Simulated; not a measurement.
Two runs on SnTe

The cell is COD entry 9008726, as deposited and not checked against the literature; nothing was relaxed. The listed cell was then made from it by scaling, straining or moving an atom.

First run: DFT, LDA, PAW with the program's default frozen-core files, scalar-relativistic.

Command: `dft run input.yaml --threads 1 --pin off --max-ram 2048MiB --backend cpu --events-out ev --progress --plain --runs-dir out` The run took 7.5 s on 1 thread of Arm Neoverse V1 (shared host), peak memory 0.41 GiB.

```yaml
crystal:
  lattice:
    - [0.0, 3.1980376582, 3.1980376582]
    - [3.1980376582, 0.0, 3.1980376582]
    - [3.1980376582, 3.1980376582, 0.0]
  atoms:
    - { symbol: Sn, position: [0.0, 0.0, 0.0] }
    - { symbol: Te, position: [0.5, 0.5, 0.5] }
kpoints:
  mp_grid: { grid: [11, 11, 11] }
scf:
  occupations: { method: fermi_dirac, width: 0.08 }
hamiltonian:
  xc: lda
  pseudopotentials: { kind: paw }
output:
  forces: true
  stress: true
  eigenvalues: true
  efg: { contact_densities: true }
  write_density: true
  write_potential: true
  elf: true
  volumetric_format: npy
```

Result: converged; pressure -3.25 GPa; gap on the k mesh 0.42 eV (the mesh can miss the band edges); 6 SCF iterations.

No spin–orbit coupling, which matters for the heavy atoms here.

The input is then changed:

```diff
@@ -23,3 +23,5 @@
   elf: true
   volumetric_format: npy
+basis:
+  ecutwfc: "200 eV"
```

Task: Predict the outcome of the changed run.

Result: It converged; energy at zero smearing +6086.5 meV/atom from the first run; pressure -1.53 GPa; gap on the k mesh 0.44 eV (the mesh can miss the band edges); 7 SCF iterations.
